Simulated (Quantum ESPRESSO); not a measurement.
# ZrS (Fm-3m) in Quantum ESPRESSO: equation of state

Aim: energy against volume of ZrS in PBE, for its equilibrium volume and stiffness.

All numbers are computed with Quantum ESPRESSO 7.5; they aren't measurements. Logs are shortened: lines on timing, memory, paths and dates and some standing lists are left out, and cuts for length are marked.

**1. The crystal as given**

It takes space group Fm-3m (No. 225, cubic). The conventional cell has a = 5.250 Å, b = 5.250 Å, c = 5.250 Å, α = 90.00°, β = 90.00°, γ = 90.00°. Around Zr (site symmetry m-3m) lie 6 S at 2.62 Å. S (site symmetry m-3m) has 6 Zr at 2.62 Å as nearest neighbours.

**2. Single point, PBE, 17.00 Å³/atom**

The input, pw.in:

```
&CONTROL
  calculation = 'scf'
  prefix = 'pwscf'
  outdir = './tmp'
  pseudo_dir = './pseudo'
  tprnfor = .true.
  tstress = .true.
  disk_io = 'nowf'
/
&SYSTEM
  ibrav = 0
  nat = 2
  ntyp = 2
  ecutwfc = 55
  ecutrho = 440
  nbnd = 15
  occupations = 'smearing'
  smearing = 'fd'
  degauss = 0.00367493
/
&ELECTRONS
  conv_thr = 4d-10
  electron_maxstep = 120
  mixing_beta = 0.5
/
ATOMIC_SPECIES
Zr    91.2240 Zr_pbe_v1.uspp.F.UPF
S     32.0600 s_pbe_v1.4.uspp.F.UPF
CELL_PARAMETERS angstrom
   0.0000000000    2.5714135354    2.5714135354
   2.5714135354    0.0000000000    2.5714135354
   2.5714135354    2.5714135354    0.0000000000
ATOMIC_POSITIONS crystal
Zr     0.0000000000    0.0000000000    0.0000000000
S      0.5000000000    0.5000000000    0.5000000000
K_POINTS automatic
9 9 9 0 0 0
```

Potentials or basis: SSSP 1.3 efficiency PBE.

Started as:

```bash
$ OMP_NUM_THREADS=1 pw.x -in pw.in > pw.out
```

pw.out:

```text
This program is part of the open-source Quantum ESPRESSO suite
     for quantum simulation of materials; please cite
[... 9 lines left out ...]
     --------------------
     sticks:   dense  smooth     PW     G-vecs:    dense   smooth      PW
     Sum        1417     721    211                35749    12627    2109

     Using Slab Decomposition

     bravais-lattice index     =            0
     lattice parameter (alat)  =       6.8720  a.u.
     unit-cell volume          =     229.4787 (a.u.)^3
     number of atoms/cell      =            2
     number of atomic types    =            2
     number of electrons       =        18.00
     number of Kohn-Sham states=           15
     kinetic-energy cutoff     =      55.0000  Ry
     charge density cutoff     =     440.0000  Ry
     scf convergence threshold =      4.0E-10
     mixing beta               =       0.5000
     number of iterations used =            8  plain     mixing
     Exchange-correlation=  SLA  PW   PBX  PBC
                           (   1   4   3   4   0   0   0)

     celldm(1)=   6.872042  celldm(2)=   0.000000  celldm(3)=   0.000000
     celldm(4)=   0.000000  celldm(5)=   0.000000  celldm(6)=   0.000000

     crystal axes: (cart. coord. in units of alat)
               a(1) = (   0.000000   0.707107   0.707107 )
               a(2) = (   0.707107   0.000000   0.707107 )
               a(3) = (   0.707107   0.707107   0.000000 )

     reciprocal axes: (cart. coord. in units 2 pi/alat)
               b(1) = ( -0.707107  0.707107  0.707107 )
               b(2) = (  0.707107 -0.707107  0.707107 )
               b(3) = (  0.707107  0.707107 -0.707107 )

     PseudoPot. # 1 for Zr read from file:
     Zr_pbe_v1.uspp.F.UPF
     Pseudo is Ultrasoft + core correction, Zval = 12.0
     Generated by new atomic code, or converted to UPF format
     Using radial grid of  887 points,  6 beta functions with:
                l(1) =   0
                l(2) =   0
                l(3) =   1
                l(4) =   1
                l(5) =   2
                l(6) =   2
     Q(r) pseudized with  6 coefficients,  rinner =    1.200   1.200   1.200
                                                       1.200   1.200

     PseudoPot. # 2 for S  read from file:
     s_pbe_v1.4.uspp.F.UPF
     Pseudo is Ultrasoft + core correction, Zval =  6.0
     Generated by new atomic code, or converted to UPF format
     Using radial grid of  907 points,  6 beta functions with:
                l(1) =   0
                l(2) =   0
                l(3) =   1
                l(4) =   1
                l(5) =   2
                l(6) =   2
     Q(r) pseudized with  8 coefficients,  rinner =    1.300   1.300   1.300
                                                       1.300   1.300

     atomic species   valence    mass     pseudopotential
     Zr               12.00    91.22400     Zr( 1.00)
     S                 6.00    32.06000     S ( 1.00)

     48 Sym. Ops., with inversion, found

   Cartesian axes

     site n.     atom                  positions (alat units)
         1        Zr     tau(   1) = (   0.0000000   0.0000000   0.0000000  )
         2        S      tau(   2) = (   0.7071068   0.7071068   0.7071068  )

     number of k points=    35  Fermi-Dirac smearing, width (Ry)=  0.0037
                       cart. coord. in units 2pi/alat
        k(    1) = (   0.0000000   0.0000000   0.0000000), wk =   0.0027435
        k(    2) = (   0.0785674   0.0785674  -0.0785674), wk =   0.0219479
        k(    3) = (   0.1571348   0.1571348  -0.1571348), wk =   0.0219479
        k(    4) = (   0.2357023   0.2357023  -0.2357023), wk =   0.0219479
        k(    5) = (   0.3142697   0.3142697  -0.3142697), wk =   0.0219479
        k(    6) = (   0.1571348   0.0000000  -0.0000000), wk =   0.0164609
[... 27 lines left out ...]
        k(   34) = (  -0.0000000  -0.4714045   0.6285394), wk =   0.0658436
        k(   35) = (  -0.0785674  -0.3928371   0.7071068), wk =   0.0658436

     Dense  grid:    35749 G-vectors     FFT dimensions: (  45,  45,  45)

     Smooth grid:    12627 G-vectors     FFT dimensions: (  36,  36,  36)

     Initial potential from superposition of free atoms

     starting charge      17.9978, renormalised to      18.0000

     negative rho (up, down):  5.927E-02 0.000E+00
     Starting wfcs are   17 randomized atomic wfcs

     Self-consistent Calculation

     iteration #  1     ecut=    55.00 Ry     beta= 0.50
     Davidson diagonalization with overlap
     ethr =  1.00E-02,  avg # of iterations =  4.2

     Threshold (ethr) on eigenvalues was too large:
     Diagonalizing with lowered threshold

     Davidson diagonalization with overlap
     ethr =  1.83E-04,  avg # of iterations =  4.0

     negative rho (up, down):  5.966E-02 0.000E+00

     total energy              =    -123.44233063 Ry
     estimated scf accuracy    <       0.03806252 Ry

     iteration #  2     ecut=    55.00 Ry     beta= 0.50
     Davidson diagonalization with overlap
     ethr =  2.11E-04,  avg # of iterations =  2.0

     negative rho (up, down):  5.988E-02 0.000E+00

     total energy              =    -123.45270256 Ry
     estimated scf accuracy    <       0.00459244 Ry

     iteration #  3     ecut=    55.00 Ry     beta= 0.50
     Davidson diagonalization with overlap
     ethr =  2.55E-05,  avg # of iterations =  2.2

     negative rho (up, down):  6.010E-02 0.000E+00

     total energy              =    -123.45345814 Ry
     estimated scf accuracy    <       0.00045250 Ry

     iteration #  4     ecut=    55.00 Ry     beta= 0.50
     Davidson diagonalization with overlap
     ethr =  2.51E-06,  avg # of iterations =  3.9

     negative rho (up, down):  6.005E-02 0.000E+00

     total energy              =    -123.45348323 Ry
     estimated scf accuracy    <       0.00003289 Ry

     iteration #  5     ecut=    55.00 Ry     beta= 0.50
     Davidson diagonalization with overlap
     ethr =  1.83E-07,  avg # of iterations =  2.4

     negative rho (up, down):  6.000E-02 0.000E+00

     total energy              =    -123.45349206 Ry
     estimated scf accuracy    <       0.00000021 Ry

     iteration #  6     ecut=    55.00 Ry     beta= 0.50
     Davidson diagonalization with overlap
     ethr =  1.15E-09,  avg # of iterations =  5.1

     negative rho (up, down):  5.999E-02 0.000E+00

     total energy              =    -123.45349256 Ry
     estimated scf accuracy    <       0.00000067 Ry

     iteration #  7     ecut=    55.00 Ry     beta= 0.50
     Davidson diagonalization with overlap
     ethr =  1.15E-09,  avg # of iterations =  2.2

     negative rho (up, down):  5.999E-02 0.000E+00

     total energy              =    -123.45349269 Ry
     estimated scf accuracy    <          3.2E-09 Ry

     iteration #  8     ecut=    55.00 Ry     beta= 0.50
     Davidson diagonalization with overlap
     ethr =  1.80E-11,  avg # of iterations =  3.9

     negative rho (up, down):  5.999E-02 0.000E+00

     End of self-consistent calculation

          k = 0.0000 0.0000 0.0000 (  1591 PWs)   bands (ev):

   -34.1412 -12.1108 -12.1108 -12.1108  -0.4053  12.1803  12.1803  12.1803
    14.2639  14.2639  14.2639  14.9962  14.9962  18.1334  22.9694

          k = 0.0786 0.0786-0.0786 (  1552 PWs)   bands (ev):

   -34.1371 -12.1655 -12.1153 -12.1153  -0.2293  11.2794  11.5653  11.5653
    14.5454  14.5454  14.6087  15.8482  15.8482  18.8259  23.5157

          k = 0.1571 0.1571-0.1571 (  1564 PWs)   bands (ev):

   -34.1266 -12.3003 -12.1264 -12.1264   0.2421   9.7410  10.6365  10.6365
    15.0976  15.2296  15.2296  17.5935  17.5935  20.1697  24.1652

          k = 0.2357 0.2357-0.2357 (  1591 PWs)   bands (ev):

   -34.1147 -12.4478 -12.1391 -12.1391   0.8443   8.3710   9.9355   9.9355
    15.8274  16.2269  16.2269  19.5557  19.5557  20.1231  23.9444

          k = 0.3143 0.3143-0.3143 (  1574 PWs)   bands (ev):

   -34.1069 -12.5411 -12.1473 -12.1473   1.3001   7.5339   9.5706   9.5706
    16.9824  17.1840  17.1840  18.5440  21.2354  21.2354  22.2912

          k = 0.1571 0.0000-0.0000 (  1567 PWs)   bands (ev):

   -34.1357 -12.1624 -12.1268 -12.1268  -0.1829  10.6735  11.7870  11.7870
    13.8996  15.1158  15.1158  15.1253  16.2823  19.2515  23.7112

          k = 0.2357 0.0786-0.0786 (  1568 PWs)   bands (ev):

   -34.1274 -12.2607 -12.1434 -12.1350   0.1543   9.6646  11.0043  11.1785
    14.0041  15.4798  15.7891  16.4035  17.4731  20.6563  24.4340

          k = 0.3143 0.1571-0.1571 (  1583 PWs)   bands (ev):

   -34.1160 -12.3966 -12.1573 -12.1494   0.6611   8.6837  10.0831  10.4071
    14.6192  16.4153  16.5746  18.0209  19.1627  21.1136  24.2210

          k = 0.3928 0.2357-0.2357 (  1579 PWs)   bands (ev):

   -34.1068 -12.5015 -12.1683 -12.1620   1.1242   7.8990   9.6041   9.8437
    15.5924  17.3308  17.5207  19.0814  19.5809  21.6232  22.5790

          k =-0.2357-0.3928 0.3928 (  1579 PWs)   bands (ev):

   -34.1042 -12.5306 -12.1823 -12.1554   1.2809   7.6415   9.5753   9.5938
    16.6430  17.2120  17.3840  18.8681  20.5030  21.1635  22.7116

          k =-0.1571-0.3143 0.3143 (  1576 PWs)   bands (ev):

   -34.1094 -12.4728 -12.1839 -12.1405   1.0171   8.0773   9.6859   9.9303
    15.9632  16.2437  17.4216  18.7840  19.6250  21.3304  23.3192

          k =-0.0786-0.2357 0.2357 (  1579 PWs)   bands (ev):

   -34.1199 -12.3540 -12.1706 -12.1243   0.5123   9.0428  10.1105  10.5930
    15.2811  15.3233  16.3796  17.1609  19.3953  20.6217  24.2728

          k =-0.0000-0.1571 0.1571 (  1556 PWs)   bands (ev):

   -34.1308 -12.2315 -12.1438 -12.1143   0.0328  10.2438  10.8066  11.3458
    14.6630  14.9263  15.3406  15.9426  17.4344  19.8288  24.1804

          k = 0.3143 0.0000-0.0000 (  1587 PWs)   bands (ev):

   -34.1219 -12.2785 -12.1671 -12.1671   0.2738   9.1282  11.3548  11.3548
    13.1443  15.4729  16.7272  16.7272  17.4359  22.1866  25.1855

          k = 0.3928 0.0786-0.0786 (  1582 PWs)   bands (ev):
[... 56 lines left out ...]
   -34.1186 -12.3342 -12.1867 -12.1420   0.4706   8.9586  10.4663  10.8180
    14.1363  16.0745  16.4975  16.9868  18.7362  21.6045  24.3026

          k = 0.3928 0.2357-0.0786 (  1576 PWs)   bands (ev):

   -34.1086 -12.4235 -12.2198 -12.1577   0.8492   8.4094   9.8759  10.2415
    14.7792  16.8068  17.4346  17.8850  19.6573  21.6214  23.2472

          k =-0.2357-0.3928 0.5500 (  1571 PWs)   bands (ev):

   -34.1021 -12.4835 -12.2321 -12.1740   1.1104   8.0802   9.6134   9.8189
    15.7209  16.9967  17.6472  19.0119  19.7493  21.2848  23.1646

          k = 0.4714 0.1571-0.0000 (  1582 PWs)   bands (ev):

   -34.1048 -12.4056 -12.2353 -12.1983   0.6931   8.6896  10.4136  10.5403
    13.6002  16.6195  17.9120  17.9695  19.2893  21.4983  22.8981

          k =-0.1571-0.4714 0.6285 (  1588 PWs)   bands (ev):

   -34.0988 -12.4282 -12.2776 -12.2140   0.8596   8.7732   9.7969  10.1692
    14.4242  17.3441  17.6504  18.2047  19.5644  21.3809  22.8950

          k =-0.0786-0.3928 0.5500 (  1570 PWs)   bands (ev):

   -34.0974 -12.4225 -12.3135 -12.2061   0.9742   8.6506   9.6317   9.8907
    15.5588  16.3932  17.9364  18.5038  19.2037  22.0570  23.5960

          k =-0.0000-0.3143 0.4714 (  1579 PWs)   bands (ev):

   -34.1013 -12.4231 -12.2918 -12.1806   0.9752   8.4170   9.7757   9.9064
    15.5107  16.9208  17.4782  17.6601  20.2484  21.7980  23.3837

          k =-0.0786-0.5500 0.7071 (  1590 PWs)   bands (ev):

   -34.0959 -12.4284 -12.2669 -12.2481   0.6474   9.2611  10.3870  10.4422
    13.3374  16.9576  17.8637  18.3260  19.1090  20.3432  23.7823

          k =-0.0000-0.4714 0.6285 (  1593 PWs)   bands (ev):

   -34.0950 -12.3968 -12.3268 -12.2395   0.7884   9.4898   9.4906  10.1710
    14.3056  17.2058  17.7822  18.2675  18.5470  21.8131  23.6280

          k =-0.0786-0.3928 0.7071 (  1585 PWs)   bands (ev):

   -34.0954 -12.3836 -12.3280 -12.2504   0.8639   9.1527   9.7544   9.7960
    15.2946  16.3026  17.7261  18.3047  18.6958  23.0614  23.8291

     the Fermi energy is    15.6902 ev

!    total energy              =    -123.45349269 Ry
     estimated scf accuracy    <          2.5E-10 Ry
     smearing contrib. (-TS)   =      -0.00079023 Ry
     internal energy E=F+TS    =    -123.45270246 Ry

     The total energy is F=E-TS. E is the sum of the following terms:
     one-electron contribution =     -10.69753480 Ry
     hartree contribution      =      14.82484693 Ry
     xc contribution           =     -26.51573463 Ry
     ewald contribution        =    -101.06427997 Ry

     convergence has been achieved in   8 iterations

     negative rho (up, down):  5.999E-02 0.000E+00

     Forces acting on atoms (cartesian axes, Ry/au):

     atom    1 type  1   force =    -0.00000000   -0.00000000    0.00000000
     atom    2 type  2   force =     0.00000000    0.00000000   -0.00000000

     Total force =     0.000000     Total SCF correction =     0.000000

     Computing stress (Cartesian axis) and pressure

     negative rho (up, down):  5.999E-02 0.000E+00
          total   stress  (Ry/bohr**3)                   (kbar)     P=       71.86
   0.00048847   0.00000000   0.00000000           71.86        0.00        0.00
   0.00000000   0.00048847   0.00000000            0.00       71.86        0.00
   0.00000000   0.00000000   0.00048847            0.00        0.00       71.86

=------------------------------------------------------------------------------=
   JOB DONE.
=------------------------------------------------------------------------------=
```

Run time: 23 s. Hardware: 1 thread of Arm Neoverse V1, shared host; peak memory 0.16 GiB.

What came out:

| Property | Result |
| --- | --- |
| Free energy | -1679.6703 eV |
| Pressure | 7.2 GPa |
| Band gap on the k mesh | none (metal or under the smearing width) |

**3. Single point, PBE, 17.36 Å³/atom**

Changes to pw.in since step 2:

```diff
@@ -29,5 +29,5 @@
 CELL_PARAMETERS angstrom
-   0.0000000000    2.5714135354    2.5714135354
-   2.5714135354    0.0000000000    2.5714135354
-   2.5714135354    2.5714135354    0.0000000000
+   0.0000000000    2.5895226780    2.5895226780
+   2.5895226780    0.0000000000    2.5895226780
+   2.5895226780    2.5895226780    0.0000000000
 ATOMIC_POSITIONS crystal
```

Potentials or basis: SSSP 1.3 efficiency PBE.

Started as:

```bash
$ OMP_NUM_THREADS=1 pw.x -in pw.in > pw.out
```

Wall time 23 s (1 thread of Arm Neoverse V1, shared host); peak memory 0.17 GiB.

Results (log left out):

```yaml
Free_energy: -1679.6952 eV
Pressure: 3.9 GPa
Band_gap_on_the_k_mesh: none (metal or under the smearing width)
```

**4. Single point, PBE, 17.73 Å³/atom**

Changes to pw.in since step 3:

```diff
@@ -29,5 +29,5 @@
 CELL_PARAMETERS angstrom
-   0.0000000000    2.5895226780    2.5895226780
-   2.5895226780    0.0000000000    2.5895226780
-   2.5895226780    2.5895226780    0.0000000000
+   0.0000000000    2.6073820195    2.6073820195
+   2.6073820195    0.0000000000    2.6073820195
+   2.6073820195    2.6073820195    0.0000000000
 ATOMIC_POSITIONS crystal
```

Started as:

```bash
$ OMP_NUM_THREADS=1 pw.x -in pw.in > pw.out
```

Wall time 23 s (1 thread of Arm Neoverse V1, shared host); peak memory 0.17 GiB.

Results (log left out):

- Free energy: -1679.7059 eV
- Pressure: 0.9 GPa
- Band gap on the k mesh: none (metal or under the smearing width)

**5. Single point, PBE, 18.09 Å³/atom**

Changes to pw.in since step 4:

```diff
@@ -29,5 +29,5 @@
 CELL_PARAMETERS angstrom
-   0.0000000000    2.6073820195    2.6073820195
-   2.6073820195    0.0000000000    2.6073820195
-   2.6073820195    2.6073820195    0.0000000000
+   0.0000000000    2.6250000000    2.6250000000
+   2.6250000000    0.0000000000    2.6250000000
+   2.6250000000    2.6250000000    0.0000000000
 ATOMIC_POSITIONS crystal
```

Started as:

```bash
$ OMP_NUM_THREADS=1 pw.x -in pw.in > pw.out
```

Run time: 24 s. Hardware: 1 thread of Arm Neoverse V1, shared host; peak memory 0.17 GiB.

The run converged. Its results:

* Free energy: -1679.7038 eV
* Pressure: -1.8 GPa
* Band gap on the k mesh: none (metal or under the smearing width)

**6. Single point, PBE, 18.45 Å³/atom**

Changes to pw.in since step 5:

```diff
@@ -29,5 +29,5 @@
 CELL_PARAMETERS angstrom
-   0.0000000000    2.6250000000    2.6250000000
-   2.6250000000    0.0000000000    2.6250000000
-   2.6250000000    2.6250000000    0.0000000000
+   0.0000000000    2.6423846126    2.6423846126
+   2.6423846126    0.0000000000    2.6423846126
+   2.6423846126    2.6423846126    0.0000000000
 ATOMIC_POSITIONS crystal
```

Potentials or basis: SSSP 1.3 efficiency PBE.

Started as:

```bash
$ OMP_NUM_THREADS=1 pw.x -in pw.in > pw.out
```

Wall time 23 s (1 thread of Arm Neoverse V1, shared host); peak memory 0.18 GiB.

The run converged. Its results:

```yaml
Free_energy: -1679.6904 eV
Pressure: -4.1 GPa
Band_gap_on_the_k_mesh: none (metal or under the smearing width)
```

(Part 1 of 2 ends here.)
